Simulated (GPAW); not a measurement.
Wanted: an ASE script for a GPAW 26.7.0 run.

| Property | Result |
| --- | --- |
| Task | relaxation of cell and atoms |
| Functional | PBEsol |
| Potentials or basis | PAW data sets generated in the run's folder for this functional |
| Cutoff | 600 eV |
| Basis | pw |
| k mesh | 5 × 5 × 4 |
| Occupations | fermi-dirac, width 0.05 eV |
| Spin | no spin polarisation |
| Target pressure | 10 GPa |
| Maxiter | 150 |
| Optimizer | BFGS |
| Fmax | 0.02 eV/Å |
| Max steps | 60 |
| Target pressure | 10 GPa |
| Convergence | density=1e-05 forces=0.0001 |

Zn2SeS:

```xyz
4
Lattice="3.9093 0.0000 0.0000 0.0000 3.9093 0.0000 0.0000 0.0000 5.5221" Properties=species:S:1:pos:R:3 pbc="T T T"
Se    0.0000    0.0000    2.7611
Zn    0.0000    1.9546    1.3084
Zn    1.9546    0.0000    4.2137
S     1.9546    1.9546    0.0000
```

The cell comes from a database or a generator and needn't be the stable form of this composition.

The input as run:

run.py

```python
from ase import Atoms
from ase.filters import FrechetCellFilter
from ase.io import write
from ase.optimize import BFGS
from ase.units import GPa
from gpaw import GPAW, PW, setup_paths

setup_paths.insert(0, '.')

atoms = Atoms(['Se', 'Zn', 'Zn', 'S'],
              cell=[[3.90928706, 0.0, 0.0],
                    [0.0, 3.90928706, 0.0],
                    [0.0, 0.0, 5.52211514]],
              scaled_positions=[[0.0, 0.0, 0.5],
                                [0.0, 0.5, 0.23693637],
                                [0.5, 0.0, 0.76306363],
                                [0.5, 0.5, 0.0]],
              pbc=True)

calc = GPAW(mode=PW(600),
            xc='PBEsol',
            kpts={'size': (5, 5, 4), 'gamma': True},
            occupations={'name': 'fermi-dirac', 'width': 0.05},
            nbands=31,
            convergence={'density': 1e-05, 'forces': 0.0001},
            maxiter=150,
            txt='gpaw.txt')
atoms.calc = calc
opt = BFGS(FrechetCellFilter(atoms, scalar_pressure=10 * GPa), trajectory='relax.traj', logfile='-')
done = opt.run(fmax=0.02, steps=60)
calc.write('gs.gpw')
write('result.traj', atoms)
print('Converged:', done)
print('Cell:', atoms.cell.cellpar().round(4))
print('Volume:', round(atoms.get_volume(), 4))
print(atoms.get_scaled_positions().round(5))
```

Potentials or basis: PAW data sets generated in the run's folder for this functional, pw.

Command:

```console
$ gpaw-setup -f PBEsol S Se Zn
$ OMP_NUM_THREADS=1 python run.py
```

It gave:

```
Relaxed volume                                         : 18.58 Å³/atom
Relaxed cell                                           : a = 3.748 Å, b = 3.748 Å, c = 5.291 Å, α = 90.00°, β = 90.00°, γ = 90.00°
Space group after relaxing (to 0.05 Å)                 : P-4m2 (No. 115)
Energy change on relaxing (the enthalpy is what falls) : +60.5 meV/atom
Ionic steps                                            : 7
Pressure after relaxing                                : 10.1 GPa
Largest force after relaxing                           : 0.008 eV/Å
Band gap on the k mesh                                 : 1.96 eV, direct
```

Caveat: the real-space grid changes only in steps as the cell moves.

Run time: 5.1 min on 1 thread of Arm Neoverse N1 (shared host), peak memory 0.27 GiB.
